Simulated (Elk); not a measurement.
# Eigenvalues along a path: a virtual crystal with nuclear charges 20.00, 30.60, 30.60

```
cell (Å)
  4.2389 0.0000 0.0000
  -2.1194 3.6710 0.0000
  0.0000 0.0000 4.4164
atom  nuclear charge  fractional position
  1  20.00  0.0000 0.0000 0.0000
  2  30.60  0.3333 0.6667 0.5000
  3  30.60  0.6667 0.3333 0.5000
```

The cell is Materials Project entry mp-992, used as a structure alone.

Level of theory: DFT with PBE, scalar-relativistic, in Elk 11.2.3 (with local patches); a Γ-centred 9×9×7 k mesh, Fermi–Dirac smearing of 0.054 eV, R·Kmax = 7.5, lmax = 8, sphere radii Ca 2.19, Z=30.60 2.19 bohr, no spin polarisation. all-electron APW+lo with Dirac cores.

This run: nuclear charge of Ga moved to 30.6.

Fractional nuclear charges stand for the mean of neighbouring elements (virtual-crystal approximation).

Elk's basis wasn't converged run by run.

Path points, in fractions of the reciprocal vectors: Γ (0.000, 0.000, 0.000), M (0.500, 0.000, 0.000), K (0.333, 0.333, 0.000), A (0.000, 0.000, 0.500), L (0.500, 0.000, 0.500), H (0.333, 0.333, 0.500). Levels in eV from the Fermi level; bands 2 to 27, counted from the lowest band of the run. The gap is zero.

```
# k(1/Å) point b2 b3 b4 b5 b6 b7 b8 b9 b10 b11 b12 b13 b14 b15 b16 b17 b18 b19 b20 b21 b22 b23 b24 b25 b26 b27
0.000 Γ -22.19 -22.18 -22.18 -11.50 -11.30 -11.30 -11.30 -11.30 -11.11 -11.11 -10.97 -10.97 -10.95 -8.48 -0.07 0.70 0.70 0.92 2.56 3.80 3.80 4.68 4.68 4.83 5.01 5.01
0.171 - -22.19 -22.18 -22.18 -11.49 -11.35 -11.34 -11.31 -11.30 -11.07 -11.06 -10.98 -10.97 -10.94 -8.37 -0.21 -0.04 0.59 1.00 3.30 3.73 3.77 3.89 4.22 4.96 5.84 6.11
0.342 - -22.20 -22.19 -22.18 -11.49 -11.41 -11.39 -11.32 -11.29 -11.02 -11.00 -10.96 -10.95 -10.92 -8.04 -1.65 0.04 0.32 1.14 2.82 3.69 4.00 4.06 4.32 5.40 7.04 7.08
0.513 - -22.22 -22.19 -22.18 -11.52 -11.47 -11.40 -11.34 -11.27 -11.02 -11.01 -10.94 -10.88 -10.87 -7.49 -3.08 0.01 0.18 1.05 2.84 3.59 4.05 4.06 4.37 6.10 6.60 7.61
0.685 - -22.23 -22.19 -22.18 -11.56 -11.51 -11.39 -11.35 -11.26 -11.05 -11.02 -10.93 -10.83 -10.82 -6.76 -4.37 -0.23 0.34 0.83 3.48 3.52 3.80 4.19 4.30 5.52 6.79 8.42
0.856 M -22.24 -22.19 -22.18 -11.57 -11.52 -11.38 -11.35 -11.25 -11.06 -11.03 -10.93 -10.82 -10.80 -6.14 -5.18 -0.32 0.41 0.73 3.49 3.65 4.12 4.26 4.49 4.59 7.01 8.73
1.020 - -22.23 -22.20 -22.18 -11.60 -11.48 -11.38 -11.36 -11.24 -11.07 -11.02 -10.92 -10.88 -10.74 -6.05 -5.12 -1.32 0.51 1.62 2.68 3.88 4.36 4.57 4.58 5.08 6.96 8.48
1.185 - -22.23 -22.21 -22.18 -11.64 -11.44 -11.40 -11.37 -11.20 -11.11 -11.00 -10.94 -10.91 -10.68 -5.78 -5.03 -2.47 0.81 1.92 2.57 3.50 4.02 5.66 5.78 5.88 6.82 7.88
1.350 K -22.22 -22.22 -22.18 -11.65 -11.41 -11.41 -11.37 -11.16 -11.16 -10.97 -10.97 -10.91 -10.66 -5.30 -5.30 -2.95 1.29 1.29 3.24 3.24 3.63 6.53 6.53 6.61 6.61 7.19
1.515 - -22.22 -22.21 -22.18 -11.64 -11.43 -11.40 -11.37 -11.20 -11.11 -10.99 -10.95 -10.91 -10.68 -6.06 -4.63 -2.59 0.80 1.91 2.81 3.12 4.16 5.55 5.95 6.41 6.90 7.44
1.679 - -22.22 -22.20 -22.18 -11.60 -11.44 -11.41 -11.36 -11.24 -11.06 -10.99 -10.95 -10.93 -10.75 -6.88 -3.75 -1.81 0.44 2.21 2.60 3.16 4.24 5.03 5.19 6.18 6.32 7.27
1.844 - -22.21 -22.19 -22.18 -11.54 -11.42 -11.42 -11.34 -11.27 -11.02 -10.99 -10.97 -10.94 -10.83 -7.57 -2.68 -0.87 0.19 1.68 3.22 3.35 3.59 4.58 5.14 5.33 6.50 7.29
2.009 - -22.20 -22.19 -22.18 -11.49 -11.41 -11.39 -11.32 -11.29 -11.01 -11.00 -10.99 -10.96 -10.91 -8.07 -1.45 0.03 0.04 1.26 3.31 3.61 3.68 4.15 4.43 5.08 7.00 7.09
2.173 - -22.19 -22.18 -22.18 -11.49 -11.35 -11.34 -11.31 -11.30 -11.07 -11.06 -10.98 -10.97 -10.94 -8.37 -0.14 -0.05 0.57 1.00 3.33 3.72 3.77 3.89 4.18 4.98 5.80 6.06
2.338 Γ -22.19 -22.18 -22.18 -11.50 -11.30 -11.30 -11.30 -11.30 -11.11 -11.11 -10.97 -10.97 -10.95 -8.48 -0.07 0.70 0.70 0.92 2.56 3.80 3.80 4.68 4.68 4.83 5.01 5.01
2.480 - -22.19 -22.18 -22.18 -11.49 -11.31 -11.31 -11.30 -11.30 -11.11 -11.11 -10.97 -10.97 -10.94 -8.42 -0.81 0.77 0.77 1.59 2.62 3.47 3.47 4.84 4.84 5.13 5.13 5.15
2.623 - -22.20 -22.18 -22.18 -11.49 -11.31 -11.31 -11.31 -11.31 -11.11 -11.11 -10.97 -10.97 -10.94 -8.25 -1.84 0.97 0.97 2.40 2.79 3.01 3.01 4.38 4.38 5.94 5.94 6.07
2.765 - -22.21 -22.18 -22.18 -11.49 -11.31 -11.31 -11.31 -11.31 -11.11 -11.11 -10.97 -10.97 -10.94 -8.02 -2.74 1.29 1.29 2.66 2.66 3.05 3.06 3.78 3.78 6.52 6.87 6.87
2.907 - -22.21 -22.18 -22.18 -11.48 -11.31 -11.31 -11.31 -11.31 -11.11 -11.11 -10.97 -10.97 -10.93 -7.80 -3.37 1.69 1.69 2.44 2.44 3.17 3.17 3.34 3.58 5.85 7.70 7.84
3.049 A -22.22 -22.18 -22.18 -11.48 -11.31 -11.31 -11.31 -11.31 -11.11 -11.11 -10.97 -10.97 -10.93 -7.70 -3.60 1.95 1.95 2.37 2.37 2.83 2.83 3.49 3.79 5.56 7.50 8.49
3.221 - -22.21 -22.18 -22.18 -11.48 -11.35 -11.34 -11.32 -11.31 -11.07 -11.06 -10.98 -10.97 -10.93 -7.61 -3.47 0.59 1.20 2.45 2.64 2.92 3.21 3.83 4.67 5.95 6.93 8.58
3.392 - -22.21 -22.20 -22.18 -11.49 -11.41 -11.39 -11.33 -11.30 -11.02 -11.00 -10.97 -10.96 -10.91 -7.35 -3.08 -1.05 0.42 1.69 2.69 3.20 3.94 4.19 5.93 6.37 6.80 7.72
3.563 - -22.21 -22.21 -22.19 -11.52 -11.47 -11.39 -11.34 -11.28 -11.03 -11.00 -10.94 -10.88 -10.87 -6.91 -2.53 -2.47 -0.18 0.88 2.75 3.63 4.05 4.96 5.46 5.60 7.35 7.95
3.734 - -22.22 -22.20 -22.19 -11.55 -11.51 -11.38 -11.35 -11.27 -11.05 -11.00 -10.94 -10.82 -10.82 -6.33 -3.75 -1.71 -0.55 0.08 2.82 4.08 4.12 4.88 5.05 5.41 6.53 8.31
3.905 L -22.23 -22.20 -22.19 -11.57 -11.52 -11.38 -11.35 -11.27 -11.06 -11.00 -10.93 -10.81 -10.79 -5.93 -4.37 -1.07 -0.67 -0.57 2.85 4.02 4.41 4.69 4.90 5.55 6.13 8.43
4.029 - -22.23 -22.20 -22.19 -11.59 -11.49 -11.38 -11.36 -11.26 -11.07 -11.00 -10.93 -10.85 -10.75 -5.88 -4.38 -1.04 -0.94 -0.53 3.17 3.98 4.44 4.57 4.89 5.67 5.85 8.98
4.152 - -22.23 -22.20 -22.20 -11.62 -11.46 -11.38 -11.37 -11.23 -11.09 -10.99 -10.92 -10.90 -10.70 -5.71 -4.45 -1.48 -0.94 -0.45 3.73 3.79 4.39 4.54 4.83 5.47 6.12 9.84
4.276 - -22.22 -22.21 -22.20 -11.64 -11.43 -11.40 -11.39 -11.19 -11.12 -10.97 -10.93 -10.91 -10.67 -5.43 -4.66 -1.91 -0.78 -0.41 3.32 4.25 4.34 4.70 4.72 5.19 7.07 9.06
4.399 H -22.21 -22.21 -22.20 -11.65 -11.41 -11.41 -11.39 -11.16 -11.16 -10.95 -10.95 -10.91 -10.66 -5.04 -5.04 -2.06 -0.55 -0.55 3.13 4.35 4.53 4.53 4.93 4.93 8.38 8.45
4.564 - -22.22 -22.21 -22.20 -11.64 -11.43 -11.40 -11.38 -11.20 -11.11 -10.97 -10.94 -10.92 -10.68 -5.72 -4.31 -1.84 -1.10 -0.14 3.46 4.16 4.29 4.60 4.81 5.34 7.19 7.90
4.729 - -22.22 -22.20 -22.20 -11.60 -11.43 -11.40 -11.37 -11.24 -11.07 -10.97 -10.94 -10.93 -10.74 -6.40 -3.37 -1.84 -1.31 0.39 3.72 3.90 4.09 4.75 5.08 5.86 6.15 7.55
4.893 - -22.21 -22.21 -22.19 -11.54 -11.42 -11.41 -11.35 -11.27 -11.03 -10.97 -10.96 -10.94 -10.83 -6.97 -2.55 -2.21 -0.59 1.03 3.30 3.53 4.05 4.87 5.80 5.85 6.36 7.15
5.058 - -22.21 -22.19 -22.18 -11.49 -11.40 -11.39 -11.33 -11.29 -11.01 -11.00 -10.99 -10.96 -10.90 -7.38 -3.12 -0.85 0.26 1.76 2.95 3.16 3.93 4.02 6.20 6.28 6.46 7.29
5.223 - -22.21 -22.18 -22.18 -11.48 -11.35 -11.34 -11.32 -11.31 -11.07 -11.06 -10.98 -10.97 -10.93 -7.62 -3.48 0.67 1.19 2.47 2.70 2.92 3.12 3.83 4.60 5.93 6.96 8.58
5.387 A -22.22 -22.18 -22.18 -11.48 -11.31 -11.31 -11.31 -11.31 -11.11 -11.11 -10.97 -10.97 -10.93 -7.70 -3.60 1.95 1.95 2.37 2.37 2.83 2.83 3.49 3.79 5.56 7.50 8.49
```

Run time: the Elk run behind this (3 atoms in its input) took 44 s (wall time) on one thread of Arm Neoverse V2. Command: `OMP_NUM_THREADS=1 elk`. The host was shared, so the time is rough.
